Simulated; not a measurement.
The system is CoS.

```
Co S
1.0
     3.62338    0.00000    0.00000
     0.00000    3.62338    0.00000
     0.00000    0.00000    5.01289
Co S
2 2
Direct
  0.50000 0.50000 0.00000
  0.00000 0.00000 0.00000
  0.00000 0.50000 0.23491
  0.50000 0.00000 0.76509
```

Measurements of this composition are mostly on another form, of space group No. 194.

Base run:

| Quantity | Value |
| --- | --- |
| Program | unnamed code |
| Functional | PBE |
| Potentials or basis | built-in PAW |
| Cutoff | 420 eV (not typed: the program's choice for these potentials) |
| k mesh | 6 × 6 × 5 |
| Occupations | fermi-dirac, width 0.05 eV |
| Spin | collinear spin, ferromagnetic start |
| Starting moments | [4.0, 4.0, 0.0, 0.0] μB |
| Fixed moment | 8 μB |

Its results: pressure 34.6 GPa; site moments Co +2.59; S +0.56 μB; largest force 3.743 eV/Å.

**Question.** After a change of settings the same cell gave: pressure 12.4 GPa; site moments Co +1.59; S +0.18 μB; largest force 1.735 eV/Å. Which change was it?
A. fixed moment from 8 μB to 1 μB; moments at the start from [4.0, 4.0, 0.0, 0.0] to [0.5, 0.5, 0.0, 0.0]
B. fixed moment from 8 μB to 4 μB; moments at the start from [4.0, 4.0, 0.0, 0.0] to [2.0, 2.0, 0.0, 0.0]
C. fixed moment from 8 μB to 2 μB; moments at the start from [4.0, 4.0, 0.0, 0.0] to [1.0, 1.0, 0.0, 0.0]
D. fixed moment from 8 μB to 6 μB; moments at the start from [4.0, 4.0, 0.0, 0.0] to [3.0, 3.0, 0.0, 0.0]

**Answer.** B.

Caveats: the total moment is fixed, so each spin has its own Fermi level; forces of over 1 eV/Å show positions far from the minimum, so gaps and moduli don't describe the material at rest; the thresholds are loose for stress; the pressure on the cell as given is tens of GPa (some runs).

Time and hardware: 7 timed runs behind this (PBE single point; inputs of 4 atoms) needed 4.7 to 8.8 s of wall time each (median 6.2 s), on 2 threads of Intel Xeon Platinum 8259CL (Skylake/Cascade Lake). Launch command: `dft run input.yaml --threads 2 --pin off --max-ram 5632MiB --backend cpu --events-out ev --progress --plain --runs-dir out`. The hosts were shared with other jobs. The program was a development build.
